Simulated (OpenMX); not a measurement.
# HgS (F-43m) in OpenMX: further runs, part 2 of 2

OpenMX 3.8.5. The steps go on from the part before.

### Step 3. Single point, LDA, 25.05 Å³/atom

Input file HgS.dat:

```
System.CurrrentDirectory             ./
System.Name                          HgS
DATA.PATH                            ./DFT_DATA13
level.of.stdout                      1
level.of.fileout                     0
Species.Number                       2
<Definition.of.Atomic.Species
  Hg  Hg8.0-s3p2d2f1         Hg_CA13
  S   S7.0-s2p2d1f1          S_CA13
Definition.of.Atomic.Species>

Atoms.Number                         2
Atoms.SpeciesAndCoordinates.Unit     FRAC
<Atoms.SpeciesAndCoordinates
    1  Hg    0.0000000000    0.0000000000    0.0000000000   9.000  9.000
    2  S     0.7500000000    0.7500000000    0.7500000000   3.000  3.000
Atoms.SpeciesAndCoordinates>

Atoms.UnitVectors.Unit               Ang
<Atoms.UnitVectors
     0.0000000000    2.9258500000    2.9258500000
     2.9258500000    0.0000000000    2.9258500000
     2.9258500000    2.9258500000    0.0000000000
Atoms.UnitVectors>

scf.XcType                           LDA
scf.SpinPolarization                 off
scf.ElectronicTemperature            580.226
scf.energycutoff                     500.0
scf.maxIter                          100
scf.EigenvalueSolver                 band
scf.Kgrid                            9 9 9
scf.Mixing.Type                      rmm-diisk
scf.Init.Mixing.Weight               0.05
scf.Min.Mixing.Weight                0.001
scf.Max.Mixing.Weight                0.3
scf.Mixing.History                   25
scf.Mixing.StartPulay                8
scf.criterion                        1.0e-8
MD.Type                              nomd
```

Potentials or basis: OpenMX 2013 LDA set, Hg8.0-s3p2d2f1, S7.0-s2p2d1f1, fixed grid of 45 × 45 × 45 points.

Started as:

```bash
$ openmx HgS.dat -nt 1 > HgS.std
```

HgS.out:

```text
Required cutoff energy (Ryd) for 3D-grids = 500.0000
      Used cutoff energy (Ryd) for 3D-grids = 490.3252, 490.3252, 490.3252
  Num. of grids of a-, b-, and c-axes = 45, 45, 45

  Num.Grid1.    45
  Num.Grid2.    45
  Num.Grid3.    45

  Cell_Volume =    338.051350248554 (Bohr^3)
  GridVol     =      0.003709754187 (Bohr^3)
  Cell vectors (bohr) of the grid cell (gtv)
    gtv_a =  0.000000000000,  0.122867884082,  0.122867884082
    gtv_b =  0.122867884082,  0.000000000000,  0.122867884082
    gtv_c =  0.122867884082,  0.122867884082,  0.000000000000
    |gtv_a| =  0.173761428049
    |gtv_b| =  0.173761428049
    |gtv_c| =  0.173761428049

***********************************************************

***********************************************************
                  SCF history at MD= 1
***********************************************************

   SCF=   1  NormRD=  1.000000000000  Uele= -21.783873234401
   SCF=   2  NormRD=  0.793388704490  Uele= -21.859031336297
   SCF=   3  NormRD=  0.588181676646  Uele= -22.018923685068
   SCF=   4  NormRD=  0.322083579013  Uele= -22.261261898242
   SCF=   5  NormRD=  0.220544923280  Uele= -22.334743558602
[... 197 lines left out ...]
            multiple
  s           0    0.903197715  0.903197715   1.806395430   0.000000000
   sum over m      0.903197715  0.903197715   1.806395430   0.000000000
  s           1   -0.013240728 -0.013240728  -0.026481456   0.000000000
   sum over m     -0.013240728 -0.013240728  -0.026481456   0.000000000
   sum over m+mul  0.889956987  0.889956987   1.779913974   0.000000000
  px          0    0.719728702  0.719728702   1.439457405   0.000000000
  py          0    0.719729052  0.719729052   1.439458105   0.000000000
  pz          0    0.719729095  0.719729095   1.439458189   0.000000000
   sum over m      2.159186850  2.159186850   4.318373699   0.000000000
  px          1   -0.010354589 -0.010354589  -0.020709179   0.000000000
  py          1   -0.010354549 -0.010354549  -0.020709097   0.000000000
  pz          1   -0.010354546 -0.010354546  -0.020709093   0.000000000
   sum over m     -0.031063684 -0.031063684  -0.062127369   0.000000000
   sum over m+mul  2.128123165  2.128123165   4.256246331   0.000000000
  d3z^2-r^2   0    0.012796199  0.012796199   0.025592398   0.000000000
  dx^2-y^2    0    0.012796217  0.012796217   0.025592433   0.000000000
  dxy         0    0.017348444  0.017348444   0.034696888   0.000000000
  dxz         0    0.017348446  0.017348446   0.034696892   0.000000000
  dyz         0    0.017348469  0.017348469   0.034696939   0.000000000
   sum over m      0.077637775  0.077637775   0.155275550   0.000000000
   sum over m+mul  0.077637775  0.077637775   0.155275550   0.000000000
  f5z^2-3r^2  0   -0.000615076 -0.000615076  -0.001230152   0.000000000
  f5xz^2-xr^2 0   -0.001049888 -0.001049888  -0.002099776   0.000000000
  f5yz^2-yr^2 0   -0.001049897 -0.001049897  -0.002099793   0.000000000
  fzx^2-zy^2  0   -0.001310735 -0.001310735  -0.002621470   0.000000000
  fxyz        0    0.001727676  0.001727676   0.003455352   0.000000000
  fx^3-3*xy^2 0   -0.000875965 -0.000875965  -0.001751931   0.000000000
  f3yx^2-y^3  0   -0.000875957 -0.000875957  -0.001751913   0.000000000
   sum over m     -0.004049842 -0.004049842  -0.008099684   0.000000000
   sum over m+mul -0.004049842 -0.004049842  -0.008099684   0.000000000

***********************************************************
       xyz-coordinates (Ang) and forces (Hartree/Bohr)
***********************************************************

<coordinates.forces
  2
    1    Hg     0.00000   0.00000   0.00000   0.000000127541 -0.000000019864  0.000000035888
    2     S     4.38878   4.38878   4.38878  -0.000000127550  0.000000019857 -0.000000035896
coordinates.forces>

***********************************************************
       Fractional coordinates of the final structure
***********************************************************

     1     Hg     0.00000000000000   0.00000000000000   0.00000000000000
     2      S     0.75000000000000   0.75000000000000   0.75000000000000
```

HgS.std:

```text
*******************************************************
 Welcome to OpenMX   Ver. 3.8.5
 Copyright (C), 2002-2014, T. Ozaki
 OpenMX comes with ABSOLUTELY NO WARRANTY.
 This is free software, and you are welcome to
 redistribute it under the constitution of the GNU-GPL.
*******************************************************
[... 203 lines left out ...]
  Uzs   =       0.000000000000
  Uzo   =       0.000000000000
  Uef   =       0.000000000000
  UvdW  =       0.000000000000
  Utot  =    -137.846728378390

*******************************************************
             MD or geometry opt. at MD = 1
*******************************************************

outputting data on grids to files...

The calculation was normally finished.
```

Results:

- Free energy: -3751.0011 eV
- Band gap on the k mesh: none (metal or under the smearing width)
- Mulliken charges: Hg +0.18; S -0.18 e

Caveat: Mulliken charges move with the basis; the basis of atomic orbitals isn't converged, which shifts pressures, moduli and gaps.

### Step 4. Single point, LDA, 24.55 Å³/atom (volume scaled by 0.98)

Edit HgS.dat of step 3 so:

```diff
@@ -20,5 +20,5 @@
 <Atoms.UnitVectors
-     0.0000000000    2.9258500000    2.9258500000
-     2.9258500000    0.0000000000    2.9258500000
-     2.9258500000    2.9258500000    0.0000000000
+     0.0000000000    2.9062128311    2.9062128311
+     2.9062128311    0.0000000000    2.9062128311
+     2.9062128311    2.9062128311    0.0000000000
 Atoms.UnitVectors>
@@ -28,3 +28,2 @@
 scf.ElectronicTemperature            580.226
-scf.energycutoff                     500.0
 scf.maxIter                          100
@@ -40 +39,3 @@
 MD.Type                              nomd
+scf.Ngrid                            45 45 45
+scf.energycutoff                     500.0
```

Started as:

```bash
$ openmx HgS.dat -nt 1 > HgS.std
```

It converged, with:

```
Free energy            : -3750.9966 eV
Band gap on the k mesh : none (metal or under the smearing width)
Mulliken charges       : Hg +0.18; S -0.18 e
```

Caveat: Mulliken charges move with the basis; the basis of atomic orbitals isn't converged, which shifts pressures, moduli and gaps.

### Step 5. Single point, LDA, 25.55 Å³/atom (volume scaled by 1.02)

Edit HgS.dat of step 4 so:

```diff
@@ -20,5 +20,5 @@
 <Atoms.UnitVectors
-     0.0000000000    2.9062128311    2.9062128311
-     2.9062128311    0.0000000000    2.9062128311
-     2.9062128311    2.9062128311    0.0000000000
+     0.0000000000    2.9452270548    2.9452270548
+     2.9452270548    0.0000000000    2.9452270548
+     2.9452270548    2.9452270548    0.0000000000
 Atoms.UnitVectors>
```

Started as:

```bash
$ openmx HgS.dat -nt 1 > HgS.std
```

The run converged. Its results:

| Property | Result |
| --- | --- |
| Free energy | -3750.9969 eV |
| Band gap on the k mesh | none (metal or under the smearing width) |
| Mulliken charges | Hg +0.19; S -0.19 e |

Caveat: Mulliken charges move with the basis; the basis of atomic orbitals isn't converged, which shifts pressures, moduli and gaps.

### Step 6. Single point, LDA, 24.05 Å³/atom (volume scaled by 0.96)

Edit HgS.dat of step 5 so:

```diff
@@ -20,5 +20,5 @@
 <Atoms.UnitVectors
-     0.0000000000    2.9452270548    2.9452270548
-     2.9452270548    0.0000000000    2.9452270548
-     2.9452270548    2.9452270548    0.0000000000
+     0.0000000000    2.8863066391    2.8863066391
+     2.8863066391    0.0000000000    2.8863066391
+     2.8863066391    2.8863066391    0.0000000000
 Atoms.UnitVectors>
```

Potentials or basis: OpenMX 2013 LDA set, Hg8.0-s3p2d2f1, S7.0-s2p2d1f1, fixed grid of 45 × 45 × 45 points.

Started as:

```bash
$ openmx HgS.dat -nt 1 > HgS.std
```

The run converged. Its results:

```yaml
Free_energy: -3750.9830 eV
Band_gap_on_the_k_mesh: none (metal or under the smearing width)
Mulliken_charges: Hg +0.17; S -0.17 e
```

Caveat: Mulliken charges move with the basis; the basis of atomic orbitals isn't converged, which shifts pressures, moduli and gaps.

### Step 7. Single point, LDA, 26.05 Å³/atom (volume scaled by 1.04)

Edit HgS.dat of step 6 so:

```diff
@@ -20,5 +20,5 @@
 <Atoms.UnitVectors
-     0.0000000000    2.8863066391    2.8863066391
-     2.8863066391    0.0000000000    2.8863066391
-     2.8863066391    2.8863066391    0.0000000000
+     0.0000000000    2.9643524417    2.9643524417
+     2.9643524417    0.0000000000    2.9643524417
+     2.9643524417    2.9643524417    0.0000000000
 Atoms.UnitVectors>
```

Started as:

```bash
$ openmx HgS.dat -nt 1 > HgS.std
```

Results (log left out):

| Item | Value |
| --- | --- |
| Free energy | -3750.9858 eV |
| Band gap on the k mesh | none (metal or under the smearing width) |
| Mulliken charges | Hg +0.19; S -0.19 e |

Caveat: Mulliken charges move with the basis; the basis of atomic orbitals isn't converged, which shifts pressures, moduli and gaps.

### Step 8. Single point, LDA, 23.54 Å³/atom (volume scaled by 0.94)

Edit HgS.dat of step 7 so:

```diff
@@ -20,5 +20,5 @@
 <Atoms.UnitVectors
-     0.0000000000    2.9643524417    2.9643524417
-     2.9643524417    0.0000000000    2.9643524417
-     2.9643524417    2.9643524417    0.0000000000
+     0.0000000000    2.8661220162    2.8661220162
+     2.8661220162    0.0000000000    2.8661220162
+     2.8661220162    2.8661220162    0.0000000000
 Atoms.UnitVectors>
```

Started as:

```bash
$ openmx HgS.dat -nt 1 > HgS.std
```

Results (log left out):

| Item | Value |
| --- | --- |
| Free energy | -3750.9587 eV |
| Band gap on the k mesh | none (metal or under the smearing width) |
| Mulliken charges | Hg +0.16; S -0.16 e |

Caveat: Mulliken charges move with the basis; the basis of atomic orbitals isn't converged, which shifts pressures, moduli and gaps.

### Step 9. Single point, LDA, 26.55 Å³/atom (volume scaled by 1.06)

Edit HgS.dat of step 8 so:

```diff
@@ -20,5 +20,5 @@
 <Atoms.UnitVectors
-     0.0000000000    2.8661220162    2.8661220162
-     2.8661220162    0.0000000000    2.8661220162
-     2.8661220162    2.8661220162    0.0000000000
+     0.0000000000    2.9832341765    2.9832341765
+     2.9832341765    0.0000000000    2.9832341765
+     2.9832341765    2.9832341765    0.0000000000
 Atoms.UnitVectors>
```

Potentials or basis: OpenMX 2013 LDA set, Hg8.0-s3p2d2f1, S7.0-s2p2d1f1, fixed grid of 45 × 45 × 45 points.

Started as:

```bash
$ openmx HgS.dat -nt 1 > HgS.std
```

It converged, with:

- Free energy: -3750.9681 eV
- Band gap on the k mesh: none (metal or under the smearing width)
- Mulliken charges: Hg +0.20; S -0.20 e

Caveat: Mulliken charges move with the basis; the basis of atomic orbitals isn't converged, which shifts pressures, moduli and gaps.

### Step 10. Equation of state, LDA

No new run: the results of the series are fitted here.

The run converged. Its results:

```yaml
Equilibrium_volume: 25.05 Å³/atom
Bulk_modulus: 66 GPa
Pressure_derivative_of_the_bulk_modulus: 5.2
```

Energy against volume, from the lowest point:
| volume (Å³/atom) | energy (meV/atom) |
| --- | --- |
| 23.544 | 21.16 |
| 24.045 | 9.04 |
| 24.546 | 2.23 |
| 25.047 | 0.00 |
| 25.548 | 2.06 |
| 26.049 | 7.62 |
| 26.550 | 16.49 |

Caveat: volumes in these bases differ from converged ones by about 1 %, for some elements by several; the basis of atomic orbitals isn't converged, which shifts pressures, moduli and gaps.
